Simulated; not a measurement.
## Si₃N₄: field gradients at two levels of theory

Cell: a computed structure from the Materials Project (it need not be an observed phase), taken as it stands.

Space group P31c (No. 159); a = 7.7522, c = 5.6189 Å, γ = 120.00°.

| site | Wyckoff | site symmetry | x | y | z |
| --- | --- | --- | --- | --- | --- |
| Si1 | 6c | 1 | 0.0818 | 0.5696 | 0.1964 |
| Si3 | 6c | 1 | 0.9138 | 0.1672 | 0.9885 |
| N13 | 6c | 1 | 0.3445 | 0.3900 | 0.4691 |
| N17 | 2a | 3.. | 0.0000 | 0.0000 | 0.9890 |
| N18 | 6c | 1 | 0.9964 | 0.3147 | 0.7348 |
| N20 | 2b | 3.. | 0.6667 | 0.3333 | 0.6407 |

One atom of each set is listed.

First run. The numbers come from a DFT calculation (PBE, plane waves and PAW, scalar-relativistic, 420 eV cutoff, Γ-centred 4×4×5 k-points, Fermi–Dirac smearing 0.02 eV).

```json
{"site": "Si1", "V_zz (10²¹ V/m²)": "-1.53", "η": "0.90"}
{"site": "Si3", "V_zz (10²¹ V/m²)": "0.90", "η": "0.69"}
{"site": "N13", "V_zz (10²¹ V/m²)": "-4.53", "η": "0.11"}
{"site": "N17", "V_zz (10²¹ V/m²)": "-5.47", "η": "0.00"}
{"site": "N18", "V_zz (10²¹ V/m²)": "-4.38", "η": "0.12"}
{"site": "N20", "V_zz (10²¹ V/m²)": "-3.79", "η": "0.00"}
```

Second run. The same atoms and settings, except that the functional is r2SCAN and the cutoff is 500 eV.

Q: What does the second run give?

A: 

| site | V_zz | η | change of V_zz |
| --- | --- | --- | --- |
| Si1 | -1.55 | 0.90 | -0.02 |
| Si3 | 0.90 | 0.72 | 0.00 |
| N13 | -4.50 | 0.11 | +0.03 |
| N17 | -5.58 | 0.00 | -0.11 |
| N18 | -4.41 | 0.12 | -0.03 |
| N20 | -3.72 | 0.00 | +0.07 |

The largest change of V_zz is on N17, from -5.47 to -5.58. In per cent, |V_zz| changes by +1 to +2 on Si, -2 to +2 on N (all sites that start above 0.5).

For the first run: At this cell the PBE pressure is 6 GPa, so with PBE the cell would grow if it were relaxed. The entry's cell may itself be off.

Timing: of two timed runs behind this (inputs of 28 atoms), the shorter needed 69 s of wall time and the longer 2.1 min, on one thread of Arm Neoverse V2. Launch command: `dft run input.yaml --threads 1 --pin off --max-ram 2560MiB --backend cpu --events-out ev --progress --plain --runs-dir out`. The hosts were shared with other jobs. The program was a development build.
